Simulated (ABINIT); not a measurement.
A run of ABINIT 10.8.3 (patched build) is set up as follows.

File run.abi:

```
ndtset 7
scalecart1 3*0.9795861087
scalecart2 3*0.9864848297
scalecart3 3*0.9932883884
scalecart4 3*1.0000000000
scalecart5 3*1.0066227096
scalecart6 3*1.0131594038
scalecart7 3*1.0196128224

pp_dirpath "./"
pseudos "Se.upf, Ti.upf"

acell 3.536 3.536 6.004 Angstrom
rprim
     1.0000000000     0.0000000000     0.0000000000
    -0.5000000000     0.8660254038     0.0000000000
     0.0000000000     0.0000000000     1.0000000000
ntypat 2
znucl 34 22
natom 3
typat 1 1 2
xred
     0.6666666667     0.3333333333     0.7448000000
     0.3333333333     0.6666666667     0.2552000000
     0.0000000000     0.0000000000     0.0000000000

ecut 1170.089609 eV

kptopt 1
ngkpt 9 9 5
nshiftk 1
shiftk 0.0 0.0 0.0

ixc -116133

nband 27
occopt 3
tsmear 0.05 eV

nstep 100
tolvrs 1.0e-10

iomode 3
prtwf 0
prtden 0
prteig 0
prtebands 0
enunit 2
```

Potentials or basis: PseudoDojo NC SR PBEsol v0.4.1 standard.

Launch:

```bash
$ mpirun --bind-to none -np 4 abinit run.abi > log 2>&1
```

Problem. Predict the equilibrium volume.

Solution. 21.07 Å³/atom.

Problem. Estimate the pressure derivative of the bulk modulus.

Solution. 4.2.

Problem. Estimate the bulk modulus at fixed shape and positions.

Solution. 88 GPa.

Energy against volume, from the lowest point:
| volume (Å³/atom) | energy (meV/atom) |
| --- | --- |
| 20.371 | 6.43 |
| 20.804 | 0.59 |
| 21.237 | 0.00 |
| 21.671 | 4.12 |
| 22.104 | 12.49 |
| 22.538 | 24.68 |
| 22.971 | 40.30 |

Caveat: pressures at fixed basis lie under the slope of the energies; the cell was scaled at fixed shape and fractional positions, which overstates the stiffness of a crystal with free parameters, most of all of layers and chains; this functional lacks dispersion, which binds the layers, so the pressure and a relaxed spacing across them are unreliable.

The PBEsol equation of state behind this (3 atoms in its input) took 16 min of wall time on 4 MPI ranks of Intel Xeon Platinum 8259CL (Skylake/Cascade Lake). The host was shared with other jobs, which can slow a run.
